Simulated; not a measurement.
Stability checks on a candidate for TaMoW

It was relaxed at this level from a Materials Project cell.

These are results of DFT PBE, scalar-relativistic, plane waves, PAW, not measurements. Settings of the last relaxation (3-atom cell): 420 eV, 18×18×18 k points, Gaussian smearing of 0.10 eV, no spin polarisation.

```cif
data_structure
_symmetry_space_group_name_H-M 'Fmm2'
_symmetry_Int_Tables_number 42
_cell_length_a 3.2095
_cell_length_b 4.5877
_cell_length_c 13.5400
_cell_angle_alpha 90.000
_cell_angle_beta 90.000
_cell_angle_gamma 90.000
_cell_volume 199.36
loop_
_atom_site_label
_atom_site_type_symbol
_atom_site_symmetry_multiplicity
_atom_site_Wyckoff_symbol
_atom_site_fract_x
_atom_site_fract_y
_atom_site_fract_z
_atom_site_occupancy
Ta1 Ta 4 a 0.00000 0.00000 0.66626 1
Mo1 Mo 4 a 0.00000 0.00000 0.99766 1
W1 W 4 a 0.50000 0.00000 0.83608 1
```

Energies over the elements count from the elements' standard structures at the same level, with no fitted energy shifts.

Question: These tests were run: energy against the elements; phonons at Γ. What do they show?

Answer:

```csv
test,result
energy against the elements,−0.08 eV/atom
phonons at Γ,lowest optical mode 118 cm⁻¹
```

It fails none of these tests. Competing phases weren't compared here. Phonons away from Γ weren't computed.

Spin–orbit coupling, which can matter for Ta and W, is left out. The run for the phonons used an 18×18×18 k mesh and Fermi–Dirac smearing of 0.15 eV.

Wall-clock times, where recorded: PBE single point (2 runs, 3 atoms), 1.1 to 4.8 s each; PBE cell relaxation (3 atoms), 2.5 min; PBE phonon run, 33 min. They ran on 4 threads of Arm Neoverse V2. Launch command: `dft run input.yaml --threads 4 --pin off --max-ram 8192MiB --backend cpu --events-out ev --progress --plain --runs-dir out`. The times give a sense of scale, and aren't a controlled comparison. The hosts were shared, so the times are rough. The program was a development build.
